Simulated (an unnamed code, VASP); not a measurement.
Two plane-wave programs on GaAs

File INCAR:

```
ALGO     = Fast           # electronic algorithm
EDIFF    = 1E-6           # SCF threshold, eV
EDIFFG   = -0.005         # ionic threshold
ENCUT    = 600            # plane-wave cutoff, eV
IBRION   = 2              # ionic algorithm
ISIF     = 3              # what is computed and relaxed
ISMEAR   = 0              # smearing method
LASPH    = True           # aspherical terms in the spheres
LCHARG   = False          # write CHGCAR
LREAL    = False          # projectors in reciprocal space
LWAVE    = False          # write WAVECAR
NELM     = 80             # most SCF steps
NSW      = 100            # ionic steps
PREC     = Accurate       # precision mode
SIGMA    = 0.01           # smearing width, eV
```

File KPOINTS:

```
k-points
0
Gamma
  12 12 6
```

File POSCAR:

```
GaAs
1.0
    3.9935904432      0.0000000000      0.0000000000
   -1.9967952216      3.4585507761      0.0000000000
    0.0000000000      0.0000000000      6.5861091900
Ga As
2 2
Direct
    0.3333333300      0.6666666700      0.9999841000
    0.6666666700      0.3333333300      0.4999841000
    0.3333333300      0.6666666700      0.3740159000
    0.6666666700      0.3333333300      0.8740159000
```

Input for the unnamed code:

```yaml
crystal:
  lattice:
    - [3.9935904432, 0.0, 0.0]
    - [-1.9967952216, 3.4585507761, 0.0]
    - [0.0, 0.0, 6.58610919]
  atoms:
    - { symbol: Ga, position: [0.33333333, 0.66666667, 0.9999841] }
    - { symbol: Ga, position: [0.66666667, 0.33333333, 0.4999841] }
    - { symbol: As, position: [0.33333333, 0.66666667, 0.3740159] }
    - { symbol: As, position: [0.66666667, 0.33333333, 0.8740159] }
basis:
  ecutwfc: 420
kpoints:
  mp_grid: { grid: [12, 12, 6] }
hamiltonian:
  xc: lda
scf:
  occupations: { method: gaussian, width: 0.01 }
output:
  forces: true
  stress: true
  eigenvalues: true
  write_density: true
  write_potential: true
  elf: true
  volumetric_format: npy
relax:
  adjacent_minimum: "off"
  f_tol: 0.005
  max_steps: 80
  cell: { stress_tol: 0.05 }
```

Measurements of this composition are mostly on another form, of space group No. 216.

Alike in both runs: task relaxation of cell and atoms; functional LDA; k mesh 12 × 12 × 6; occupations gaussian, width 0.01 eV; no spin polarisation.

|  | VASP | unnamed code |
| --- | --- | --- |
| version | VASP 6.6.1 | unnamed code |
| potentials or method | VASP PAW LDA potentials, release 64 (Ga_d, As) | scalar-relativistic, plane waves, PAW |
| plane-wave cutoff (eV) | 600 | 420 |
| valence electrons in the cell | 36 | 56 |

The unnamed code gave:

| Quantity | Value |
| --- | --- |
| gap on the k mesh at the Fermi level, each at its own relaxed structure (eV) | 0.50 |
| relaxed volume (Å³/atom) | 21.97 |
| relaxed cell length with the largest relative difference (Å) | 3.947 |
| energy change over the relaxation (meV/atom) | -6 |

Q: Which values does VASP return?

A: gap on the k mesh at the Fermi level, each at its own relaxed structure (eV): 0.51; relaxed volume (Å³/atom): 22.07; relaxed cell length with the largest relative difference (Å): 3.954; energy change over the relaxation (meV/atom): -5.

The two sets of potentials don't hold the same shells in valence.

A k mesh can miss the band edges. Expect the measured gap to be larger: semilocal functionals such as LDA lack the derivative discontinuity.

Time and hardware:

- unnamed code: 20 s of wall time on 2 threads of an Intel Xeon 6975P-C (Granite Rapids), started by `dft run input.yaml --threads 2 --pin off --max-ram 5120MiB --backend cpu --events-out ev --progress --plain --runs-dir out`.

Each run was timed once on a host shared with other jobs, which can slow it. The unnamed code's time covers its whole relaxation, of 4 steps. The unnamed code was a development build.
